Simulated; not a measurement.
Runs of the program on HfC. The structure is cubic, space group Fm-3m (No. 225). Conventional cell: a = 4.650 Å, b = 4.650 Å, c = 4.650 Å, α = 90.00°, β = 90.00°, γ = 90.00°. Hf (site symmetry m-3m) is surrounded by 6 C at 2.33 Å. C (site symmetry m-3m) has 6 Hf at 2.33 Å as nearest neighbours.

```csv
task,level,cutoff (eV),pressure (GPa),V0 of scaled cells (Å³/atom),B0 (GPa)
band structure,LDA,303,-11.8,-,-
band structure,PBEsol,302,(a),-,-
band structure,r2SCAN,303,-1.4,-,-
equation of state,LDA,-,-,11.96,(b)
equation of state,r2SCAN,-,-,12.50,245
```

Alike in all rows: potentials or basis all-electron LAPW, scalar-relativistic; no spin polarisation; cell as given; k mesh 10 × 10 × 10; smearing fermi-dirac 0.05 eV; basis error allowed 0.001 eV/atom.

Problem. Estimate the missing entries.

Solution. (a) -6.5; (b) 261.

Runs at the PBE level aren't shown here.

Run times: 5 timed runs behind this (inputs of 2 atoms) took 15 s to 2.9 min of wall time each (median 22 s), on one thread of various AMD EPYC and Arm Neoverse processors. The hosts were shared, so the times are rough. The program was a development build.
